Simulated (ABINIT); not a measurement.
# Pb (Fm-3m) in ABINIT: a series of runs, part 2 of 2

ABINIT 10.8.3 (patched build). The steps go on from the part before.

**3. Equation of state, rPW86PBE**

run.abi reads:

```
ndtset 7
getwfk -1
scalecart1 3*0.9795861087
scalecart2 3*0.9864848297
scalecart3 3*0.9932883884
scalecart4 3*1.0000000000
scalecart5 3*1.0066227096
scalecart6 3*1.0131594038
scalecart7 3*1.0196128224

pp_dirpath "./"
pseudos "Pb.GGA_PBE-JTH_sp.xml"

acell 6.6144323282 6.6144323282 6.6144323282
rprim
     0.0000000000     0.7071067812     0.7071067812
     0.7071067812     0.0000000000     0.7071067812
     0.7071067812     0.7071067812     0.0000000000
ntypat 1
znucl 82
natom 1
typat 1
xred
     0.0000000000     0.0000000000     0.0000000000

ecut 408.170794 eV
pawecutdg 30.0

kptopt 1
ngkpt 9 9 9
nshiftk 1
shiftk 0.0 0.0 0.0

ixc -144130

nband 6
occopt 3
tsmear 0.00183747

nstep 100
tolvrs 1.0e-9

iomode 3
prtwf 1
prtden 0
prteig 0
prtebands 0
enunit 1
```

Potentials or basis: JTH PAW PBE v2.0 sp.

Started as:

```sh
abinit run.abi > log 2>&1
```

run.abo:

```text
.Version 10.8.3 of ABINIT
 DATASET    1 : space group Fm -3 m (#225); Bravais cF (face-center cubic)
================================================================================
 Values of the parameters that define the memory need for DATASET  1.
     intxc =       0    ionmov =       0      iscf =      17    lmnmax =      13
     lnmax =       5     mgfft =      24  mpssoang =       3    mqgrid =    3001
     natom =       1  nloc_mem =       2    nspden =       1   nspinor =       1
    nsppol =       1      nsym =      48    n1xccc =       1    ntypat =       1
    occopt =       3   xclevel =       2
       mpw =         543          nfft =       13824          nkpt =          35
 PAW method is used; the additional fine FFT grid is defined by:
   mgfftf=        32    nfftf =     32768
================================================================================
================================================================================
[... 71 lines left out ...]
 DATASET    7 : space group Fm -3 m (#225); Bravais cF (face-center cubic)
================================================================================
 Values of the parameters that define the memory need for DATASET  7.
     intxc =       0    ionmov =       0      iscf =      17    lmnmax =      13
     lnmax =       5     mgfft =      24  mpssoang =       3    mqgrid =    3001
     natom =       1  nloc_mem =       2    nspden =       1   nspinor =       1
    nsppol =       1      nsym =      48    n1xccc =       1    ntypat =       1
    occopt =       3   xclevel =       2
       mpw =         612          nfft =       13824          nkpt =          35
 PAW method is used; the additional fine FFT grid is defined by:
   mgfftf=        36    nfftf =     46656
================================================================================
================================================================================

--------------------------------------------------------------------------------
------------- Echo of variables that govern the present computation ------------
--------------------------------------------------------------------------------
 -outvars: echo values of preprocessed input variables --------
            acell      6.6144323282E+00  6.6144323282E+00  6.6144323282E+00 Bohr
              amu      2.07200000E+02
             ecut      1.50000000E+01 Hartree
           enunit           1
           getwfk          -1
              ixc     -144130
           jdtset        1    2    3    4    5    6    7
         kptrlatt        9    0    0      0    9    0      0    0    9
          kptrlen1     5.83146542E+01
          kptrlen2     5.87253343E+01
          kptrlen3     5.91303494E+01
          kptrlen4     5.95298910E+01
          kptrlen5     5.99241401E+01
          kptrlen6     6.03132688E+01
          kptrlen7     6.06974401E+01
            natom           1
            nband           6
           ndtset           7
            ngfft          24      24      24
          ngfftdg1         32      32      32
          ngfftdg2         36      36      36
          ngfftdg3         36      36      36
          ngfftdg4         36      36      36
          ngfftdg5         36      36      36
          ngfftdg6         36      36      36
          ngfftdg7         36      36      36
             nkpt          35
            nstep         100
             nsym          48
           ntypat           1
           occopt           3
        pawecutdg      3.00000000E+01 Hartree
         pawxcdev           0
           prtden           0
        prtebands           0
           prteig           0
            rprim1     0.0000000000E+00  6.9267198023E-01  6.9267198023E-01
                       6.9267198023E-01  0.0000000000E+00  6.9267198023E-01
                       6.9267198023E-01  6.9267198023E-01  0.0000000000E+00
            rprim2     0.0000000000E+00  6.9755011263E-01  6.9755011263E-01
                       6.9755011263E-01  0.0000000000E+00  6.9755011263E-01
                       6.9755011263E-01  6.9755011263E-01  0.0000000000E+00
            rprim3     0.0000000000E+00  7.0236095512E-01  7.0236095512E-01
                       7.0236095512E-01  0.0000000000E+00  7.0236095512E-01
                       7.0236095512E-01  7.0236095512E-01  0.0000000000E+00
            rprim4     0.0000000000E+00  7.0710678120E-01  7.0710678120E-01
                       7.0710678120E-01  0.0000000000E+00  7.0710678120E-01
                       7.0710678120E-01  7.0710678120E-01  0.0000000000E+00
            rprim5     0.0000000000E+00  7.1178974407E-01  7.1178974407E-01
                       7.1178974407E-01  0.0000000000E+00  7.1178974407E-01
                       7.1178974407E-01  7.1178974407E-01  0.0000000000E+00
            rprim6     0.0000000000E+00  7.1641188486E-01  7.1641188486E-01
                       7.1641188486E-01  0.0000000000E+00  7.1641188486E-01
                       7.1641188486E-01  7.1641188486E-01  0.0000000000E+00
            rprim7     0.0000000000E+00  7.2097514092E-01  7.2097514092E-01
                       7.2097514092E-01  0.0000000000E+00  7.2097514092E-01
                       7.2097514092E-01  7.2097514092E-01  0.0000000000E+00
          spgroup         225
           tolvrs      1.00000000E-09
           tsmear      1.83747000E-03 Hartree
            typat      1
           useylm           1
            znucl       82.00000

================================================================================

 chkinp: Checking input parameters for consistency, jdtset=   1.

 chkinp: Checking input parameters for consistency, jdtset=   2.
[... 36 lines left out ...]
 getcut: wavevector=  0.0000  0.0000  0.0000  ngfft=  32  32  32
         ecut(hartree)=     30.000   => boxcut(ratio)=   2.00304

--- Pseudopotential description ------------------------------------------------
- pspini: atom type   1  psp file is ./Pb.GGA_PBE-JTH_sp.xml
 Pseudopotential format is: paw10
 basis_size (lnmax)=  5 (lmn_size= 13), orbitals=   0   0   1   1   2
 Spheres core radius: rc_sph= 2.91365156
 Shapefunction is SIN type: shapef(r)=[sin(pi*r/rshp)/(pi*r/rshp)]**2
 Radius for shape functions =  2.21205640
 Compensation charge density is not taken into account in XC energy/potential

   1.63392731E+02                                ecore*ucvol(ha*bohr**3)
--------------------------------------------------------------------------------

[... 1157 lines left out ...]
-Cartesian components of stress tensor (GPa)         [Pressure=  2.5248E+00 GPa]
- sigma(1 1)= -2.52476710E+00  sigma(3 2)=  0.00000000E+00
- sigma(2 2)= -2.52476710E+00  sigma(3 1)=  0.00000000E+00
- sigma(3 3)= -2.52476710E+00  sigma(2 1)=  0.00000000E+00

== END DATASET(S) ==============================================================
================================================================================

 -outvars: echo values of variables after computation  --------
            acell      6.6144323282E+00  6.6144323282E+00  6.6144323282E+00 Bohr
           etotal1    -3.7009321205E+00
           etotal2    -3.7022165826E+00
           etotal3    -3.7032862408E+00
           etotal4    -3.7041627480E+00
           etotal5    -3.7048679603E+00
           etotal6    -3.7054210302E+00
           etotal7    -3.7058369625E+00
            fcart1    -0.0000000000E+00 -0.0000000000E+00 -0.0000000000E+00
            fcart2    -0.0000000000E+00 -0.0000000000E+00 -0.0000000000E+00
            fcart3    -0.0000000000E+00 -0.0000000000E+00 -0.0000000000E+00
            fcart4    -0.0000000000E+00 -0.0000000000E+00 -0.0000000000E+00
            fcart5    -0.0000000000E+00 -0.0000000000E+00 -0.0000000000E+00
            fcart6    -0.0000000000E+00 -0.0000000000E+00 -0.0000000000E+00
            fcart7    -0.0000000000E+00 -0.0000000000E+00 -0.0000000000E+00
            rprim1     0.0000000000E+00  6.9267198023E-01  6.9267198023E-01
                       6.9267198023E-01  0.0000000000E+00  6.9267198023E-01
                       6.9267198023E-01  6.9267198023E-01  0.0000000000E+00
[... 17 lines left out ...]
                       7.2097514092E-01  7.2097514092E-01  0.0000000000E+00
           strten1    -3.4207681520E-04 -3.4207681520E-04 -3.4207681520E-04
                       0.0000000000E+00  0.0000000000E+00  0.0000000000E+00
           strten2    -2.8649694539E-04 -2.8649694539E-04 -2.8649694539E-04
                       0.0000000000E+00  0.0000000000E+00  0.0000000000E+00
           strten3    -2.3662771265E-04 -2.3662771265E-04 -2.3662771265E-04
                       0.0000000000E+00  0.0000000000E+00  0.0000000000E+00
           strten4    -1.9218100177E-04 -1.9218100177E-04 -1.9218100177E-04
                       0.0000000000E+00  0.0000000000E+00  0.0000000000E+00
           strten5    -1.5278519454E-04 -1.5278519454E-04 -1.5278519454E-04
                       0.0000000000E+00  0.0000000000E+00  0.0000000000E+00
           strten6    -1.1763882737E-04 -1.1763882737E-04 -1.1763882737E-04
                       0.0000000000E+00  0.0000000000E+00  0.0000000000E+00
           strten7    -8.5815089466E-05 -8.5815089466E-05 -8.5815089466E-05
                       0.0000000000E+00  0.0000000000E+00  0.0000000000E+00
 Calculation completed.
```

What came out:

```yaml
Equilibrium_volume: "34.27 Å³/atom (rough: see the caveat)"
Bulk_modulus: 33 GPa (rough)
```

Energy against volume, from the lowest point:
```csv
volume (Å³/atom),energy (meV/atom)
28.503,133.47
29.110,98.52
29.716,69.41
30.323,45.56
30.929,26.37
31.535,11.32
32.142,0.00
```

Caveat: pressures at fixed basis lie under the slope of the energies; the minimum lies near or beyond the end of the volumes run; the PAW data sets were made with another functional, which shifts forces and pressure a little; this set keeps more shells in the core, which shifts pressures and gaps.

**4. Band structure, PBEsol**

run.abi reads:

```
# Datasets: ground state, then fixed potential
ndtset 2

# Pseudopotentials
pp_dirpath "./"
pseudos "Pb.GGA_PBE-JTH.xml"

# Structure
acell 3*1.0
rprim
     0.0000000000     4.6771099530     4.6771099530
     4.6771099530     0.0000000000     4.6771099530
     4.6771099530     4.6771099530     0.0000000000
ntypat 1
znucl 82
natom 1
typat 1
xred
     0.0000000000     0.0000000000     0.0000000000

# Plane-wave basis
ecut 17.0
pawecutdg 34.0

# Exchange and correlation
ixc -116133

# Bands and occupations
occopt 3
tsmear 0.05 eV

# SCF cycle
nstep 100

# Output
iomode 3
prtwf 0
prteig 0
prtebands 0
enunit 2
prtden1 1

# Dataset 1
kptopt1 1
ngkpt1 9 9 9
nshiftk1 1
shiftk1 0.0 0.0 0.0
nband1 11
tolvrs1 1.0e-9

# Dataset 2: bands along G-X-W-K-G-L-U-W-L-K
iscf2 -2
getden2 1
nband2 15
nbdbuf2 2
tolwfr2 1.0e-12
kptopt2 -9
ndivsm2 8
prteig2 1
prtvol2 -3
kptbounds2
     0.0000000000     0.0000000000     0.0000000000
     0.5000000000     0.0000000000     0.5000000000
     0.5000000000     0.2500000000     0.7500000000
     0.3750000000     0.3750000000     0.7500000000
     0.0000000000     0.0000000000     0.0000000000
     0.5000000000     0.5000000000     0.5000000000
     0.6250000000     0.2500000000     0.6250000000
     0.5000000000     0.2500000000     0.7500000000
     0.5000000000     0.5000000000     0.5000000000
     0.3750000000     0.3750000000     0.7500000000
```

Potentials or basis: JTH PAW PBE v2.0.

Started as:

```sh
abinit run.abi > log 2>&1
```

run.abo:

```text
.Version 10.8.3 of ABINIT
 DATASET    1 : space group Fm -3 m (#225); Bravais cF (face-center cubic)
================================================================================
 Values of the parameters that define the memory need for DATASET  1.
     intxc =       0    ionmov =       0      iscf =      17    lmnmax =      18
     lnmax =       6     mgfft =      27  mpssoang =       3    mqgrid =    3001
     natom =       1  nloc_mem =       2    nspden =       1   nspinor =       1
    nsppol =       1      nsym =      48    n1xccc =       1    ntypat =       1
    occopt =       3   xclevel =       2
       mpw =         696          nfft =       19683          nkpt =          35
 PAW method is used; the additional fine FFT grid is defined by:
   mgfftf=        36    nfftf =     46656
================================================================================
================================================================================

 DATASET    2 : space group Fm -3 m (#225); Bravais cF (face-center cubic)
================================================================================
 Values of the parameters that define the memory need for DATASET  2.
     intxc =       0    ionmov =       0      iscf =      -2    lmnmax =      18
     lnmax =       6     mgfft =      27  mpssoang =       3    mqgrid =    3001
     natom =       1  nloc_mem =       2    nspden =       1   nspinor =       1
    nsppol =       1      nsym =      48    n1xccc =       1    ntypat =       1
    occopt =       3   xclevel =       2
       mpw =         700          nfft =       19683          nkpt =         139
 PAW method is used; the additional fine FFT grid is defined by:
   mgfftf=        36    nfftf =     46656
================================================================================
================================================================================

--------------------------------------------------------------------------------
[... 1567 lines left out ...]
   0.38325    0.50936    0.72024    0.83766    0.84071    0.89747    0.89763
 kpt# 138, nband= 15, wtk=  1.00000, kpt=  0.3839  0.3839  0.7321 (reduced coord)
  -0.36426   -0.35976   -0.35417   -0.35414   -0.35165    0.00966    0.18119    0.21556
   0.37716    0.50526    0.70057    0.85656    0.86246    0.89335    0.89957
 kpt# 139, nband= 15, wtk=  1.00000, kpt=  0.3750  0.3750  0.7500 (reduced coord)
  -0.36452   -0.36034   -0.35380   -0.35371   -0.35148    0.01230    0.17873    0.21779
   0.37196    0.50186    0.68155    0.86714    0.88472    0.89279    0.90731
 Eigenvalues (   eV  ) for nkpt= 139  k points:
 kpt#   1, nband= 15, wtk=  1.00000, kpt=  0.0000  0.0000  0.0000 (reduced coord)
  -9.83350   -9.83350   -9.83350   -9.69287   -9.69287   -4.61537   14.55093   14.55093
  14.55093   16.99656   18.44470   19.67910   19.67910   19.67910   21.98131
 kpt#   2, nband= 15, wtk=  1.00000, kpt=  0.0217  0.0000  0.0217 (reduced coord)
  -9.83382   -9.83032   -9.83032   -9.69314   -9.69146   -4.60326   14.45526   14.49227
  14.49227   16.94646   18.55396   19.75105   19.75269   19.75269   21.79116
 kpt#   3, nband= 15, wtk=  1.00000, kpt=  0.0435  0.0000  0.0435 (reduced coord)
  -9.83631   -9.82714   -9.82714   -9.69560   -9.69009   -4.56690   14.19532   14.32596
  14.32596   16.81014   18.84723   19.95248   19.96196   19.96196   21.23562
 kpt#   4, nband= 15, wtk=  1.00000, kpt=  0.0652  0.0000  0.0652 (reduced coord)
  -9.84013   -9.82049   -9.82049   -9.69953   -9.68730   -4.50629   13.82512   14.07530
  14.07530   16.61705   19.22276   20.25403   20.28455   20.28455   20.62776
 kpt#   5, nband= 15, wtk=  1.00000, kpt=  0.0870  0.0000  0.0870 (reduced coord)
  -9.84471   -9.81131   -9.81131   -9.70475   -9.68328   -4.42142   13.38944   13.76648
  13.76648   16.39399   19.31519   20.35430   20.62884   20.69386   20.69386
 kpt#   6, nband= 15, wtk=  1.00000, kpt=  0.1087  0.0000  0.1087 (reduced coord)
  -9.85126   -9.79957   -9.79957   -9.71102   -9.67845   -4.31228   12.91531   13.42187
[... 386 lines left out ...]
  -9.88790   -9.75664   -9.68575   -9.66277   -9.57093   -0.13276    4.30878    7.09303
  10.82402   14.14421   20.70848   21.49316   21.86460   24.52953   24.62950
 kpt# 136, nband= 15, wtk=  1.00000, kpt=  0.4018  0.4018  0.6964 (reduced coord)
  -9.89624   -9.76224   -9.66685   -9.65960   -9.57191    0.01311    4.56139    6.55723
  10.61660   13.99228   20.14961   22.13181   22.38060   24.45684   24.54302
 kpt# 137, nband= 15, wtk=  1.00000, kpt=  0.3929  0.3929  0.7143 (reduced coord)
  -9.90469   -9.77458   -9.65027   -9.64977   -9.57154    0.14954    4.79603    6.11578
  10.42873   13.86051   19.59884   22.79397   22.87697   24.42142   24.42567
 kpt# 138, nband= 15, wtk=  1.00000, kpt=  0.3839  0.3839  0.7321 (reduced coord)
  -9.91212   -9.78954   -9.63753   -9.63671   -9.56880    0.26276    4.93049    5.86558
  10.26300   13.74869   19.06351   23.30808   23.46880   24.30926   24.47860
 kpt# 139, nband= 15, wtk=  1.00000, kpt=  0.3750  0.3750  0.7500 (reduced coord)
  -9.91920   -9.80542   -9.62750   -9.62493   -9.56422    0.33465    4.86342    5.92643
  10.12154   13.65638   18.54600   23.59597   24.07451   24.29417   24.68913

== END DATASET(S) ==============================================================
================================================================================

 -outvars: echo values of variables after computation  --------
            acell      1.0000000000E+00  1.0000000000E+00  1.0000000000E+00 Bohr
           etotal1    -6.1238442970E+01
            fcart1    -0.0000000000E+00 -0.0000000000E+00 -0.0000000000E+00
            rprim      0.0000000000E+00  4.6771099530E+00  4.6771099530E+00
                       4.6771099530E+00  0.0000000000E+00  4.6771099530E+00
                       4.6771099530E+00  4.6771099530E+00  0.0000000000E+00
           strten1     8.7618934787E-05  8.7618934787E-05  8.7618934787E-05
                       0.0000000000E+00  0.0000000000E+00  0.0000000000E+00
 Calculation completed.
```

Results:

```yaml
Free_energy: -1666.3829 eV
Band_gap_on_the_k_mesh: none (metal or under the smearing width)
Valence_electrons_inside_the_program's_atomic_spheres: Pb 11.40 (radii [1.2714] Å)
```

Levels at the corners of the path, in eV from the Fermi level:
| point | band 3 | band 4 | band 5 | band 6 | band 7 | band 8 | band 9 | band 10 | band 11 | band 12 |
| --- | --- | --- | --- | --- | --- | --- | --- | --- | --- | --- |
| Γ | -16.84 | -16.70 | -16.70 | -11.63 | 7.54 | 7.54 | 7.54 | 9.99 | 11.43 | 12.67 |
| X | -16.58 | -16.53 | -16.53 | -6.59 | -3.14 | 2.18 | 2.18 | 5.54 | 6.85 | 18.77 |
| W | -16.78 | -16.66 | -16.53 | -6.49 | -1.23 | -1.23 | 0.41 | 10.99 | 12.38 | 12.38 |
| K | -16.64 | -16.64 | -16.58 | -6.68 | -2.15 | -1.08 | 3.11 | 6.65 | 11.53 | 16.58 |
| Γ | -16.84 | -16.70 | -16.70 | -11.63 | 7.54 | 7.54 | 7.54 | 9.99 | 11.43 | 12.67 |
| L | -16.83 | -16.57 | -16.57 | -8.00 | -4.08 | 5.71 | 5.71 | 9.43 | 9.63 | 11.38 |
| U | -16.64 | -16.64 | -16.58 | -6.68 | -2.15 | -1.08 | 3.11 | 6.65 | 11.53 | 16.58 |
| W | -16.78 | -16.66 | -16.53 | -6.49 | -1.23 | -1.23 | 0.41 | 10.99 | 12.38 | 12.38 |
| L | -16.83 | -16.57 | -16.57 | -8.00 | -4.08 | 5.71 | 5.71 | 9.43 | 9.63 | 11.38 |
| K | -16.64 | -16.64 | -16.58 | -6.68 | -2.15 | -1.08 | 3.11 | 6.65 | 11.53 | 16.58 |

Caveat: the cutoff is too short for stress, so the log's stress isn't used; the PAW data sets were made with another functional, which shifts forces and pressure a little; spin-orbit coupling is left out, which moves the levels of the heavy elements.

**5. Equation of state, r2SCAN**

run.abi reads:

```
# Datasets: one volume each
ndtset 7
getwfk -1
scalecart1 3*0.9795861087
scalecart2 3*0.9864848297
scalecart3 3*0.9932883884
scalecart4 3*1.0000000000
scalecart5 3*1.0066227096
scalecart6 3*1.0131594038
scalecart7 3*1.0196128224

# Pseudopotentials
pp_dirpath "./"
pseudos "Pb.hgh"

# Structure
acell 3.5002068511 3.5002068511 3.5002068511 Angstrom
rprim
     0.0000000000     0.7071067812     0.7071067812
     0.7071067812     0.0000000000     0.7071067812
     0.7071067812     0.7071067812     0.0000000000
ntypat 1
znucl 82
natom 1
typat 1
xred
     0.0000000000     0.0000000000     0.0000000000

# Plane-wave basis
ecut 517.016339 eV

# k points
kptopt 1
ngkpt 9 9 9
nshiftk 1
shiftk 0.0 0.0 0.0

# Exchange and correlation
ixc -497498
usekden 1

# Bands and occupations
nband 6
occopt 3
tsmear 0.00183747

# SCF cycle
nstep 100
tolvrs 1.0e-9

# Output
iomode 3
prtwf 1
prtden 0
prteig 0
prtebands 0
```

Potentials or basis: HGH LDA.

Started as:

```sh
abinit run.abi > log 2>&1
```

Results (log left out):

```
Equilibrium volume : 28.75 Å³/atom (rough: see the caveat)
Bulk modulus       : 49 GPa (rough)
```

Energy against volume, from the lowest point:
| volume (Å³/atom) | energy (meV/atom) |
| --- | --- |
| 28.503 | 0.00 |
| 29.110 | 0.34 |
| 29.716 | 4.33 |
| 30.323 | 11.61 |
| 30.929 | 21.82 |
| 31.535 | 34.70 |
| 32.142 | 49.88 |

Caveat: a meta-GGA on norm-conserving files made for a GGA shifts volumes by about 1 %; pressures at fixed basis lie under the slope of the energies; the potentials were made for another functional, which shifts forces and pressure; the fit is rough or its minimum lies at the end of the range; HGH potentials are hard and often keep d shells in the core, so these values are rough.

**6. How close it comes**

Step 2. The cell as given is a measured one (30.32 Å³/atom); PW91 puts the equilibrium volume +4.9 % from it, thermal expansion not counted.
